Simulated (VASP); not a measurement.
Here is a VASP 6.6.1 calculation.

File INCAR:

```
SYSTEM = MnO
PREC = Accurate ; ENCUT = 520
EDIFF = 1E-6 ; ISMEAR = 0
SIGMA = 0.05 ; LREAL = .FALSE.
LASPH = .TRUE. ; NELM = 100
ALGO = Fast ; ISIF = 2
LWAVE = .FALSE. ; LCHARG = .FALSE.
LMAXMIX = 4 ; LDAU = .TRUE.
LDAUTYPE = 2 ; LDAUL = 2 -1
LDAUU = 5 0 ; LDAUJ = 0 0
LDAUPRINT = 1 ; GGA = CA
NBANDS = 16
```

Contents of KPOINTS:

```
regular mesh
0
G
  7 7 7
  0 0 0
```

POSCAR

```
MnO
1.0
    0.0000000000      2.2220003300      2.2220003300
    2.2220003300      0.0000000000      2.2220003300
    2.2220003300      2.2220003300      0.0000000000
Mn O
1 1
Direct
    0.0000000000      0.0000000000      0.0000000000
    0.5000000000      0.5000000000      0.5000000000
```

Potentials or basis: VASP PAW LDA potentials, release 64 (Mn_pv, O).

Launch:

```sh
$ cat potpaw_LDA.64/Mn_pv/POTCAR potpaw_LDA.64/O/POTCAR > POTCAR
$ mpirun -np 1 vasp_std > vasp.out
```

(1) Estimate the pressure.

(2) What does it give for the band gap on the k mesh?

Answers

(1) -39.1 GPa.

(2) none (metal or under the smearing width).

Caveat: the pressure on the cell as given is tens of GPa; an odd number of electrons without spin polarisation forces a metal; a magnetic or distorted state may lie lower; the run has no spin polarisation; U without spin polarisation on a metal has little footing.

The LDA+U single point behind this (2 atoms in its input) took 5.1 s of wall time on one MPI rank of Intel Xeon Platinum 8559C (Emerald Rapids). The host was shared with other jobs.
